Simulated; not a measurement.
# Relativistic treatment of YSe

```xyz
2
Lattice="0.0000 2.8784 2.8784 2.8784 0.0000 2.8784 2.8784 2.8784 0.0000" Properties=species:S:1:pos:R:3 pbc="T T T"
Y     2.8784    2.8784    2.8784
Se    0.0000    0.0000    0.0000
```

Atoms are numbered in the order listed.

The cell is the one relaxed in the Materials Project (mp-2637), not relaxed further here; entries there can be hypothetical.

Spin polarisation is left out, and whether a magnetic state lies lower isn't shown here.

One fixed cell is solved with PBE by PAW with the default files under different relativistic treatments. Pressure is positive in compression.

Sampling and basis: a Γ-centred 11×11×11 k mesh, Fermi–Dirac smearing of 0.03 eV, cutoff 420 eV, no spin polarisation.

```csv
setting,P (GPa),"lowest level at Γ above −25 eV, from the valence-band top or, without a gap, the Fermi level (eV)"
scalar-relativistic,0.57,?
with spin–orbit coupling,0.57,?
```

(1) Give the missing entry: row "with spin–orbit coupling", column "lowest level at Γ above −25 eV, from the valence-band top or, without a gap, the Fermi level (eV)".

(2) Give the missing entry: row "scalar-relativistic", column "lowest level at Γ above −25 eV, from the valence-band top or, without a gap, the Fermi level (eV)".

Answers

(1) -24.62.

(2) -23.64.

Of two timed runs behind this (inputs of 2 atoms), the shorter took 17 s of wall time and the longer 23 s, on one thread (processor not recorded). The program was a development build.
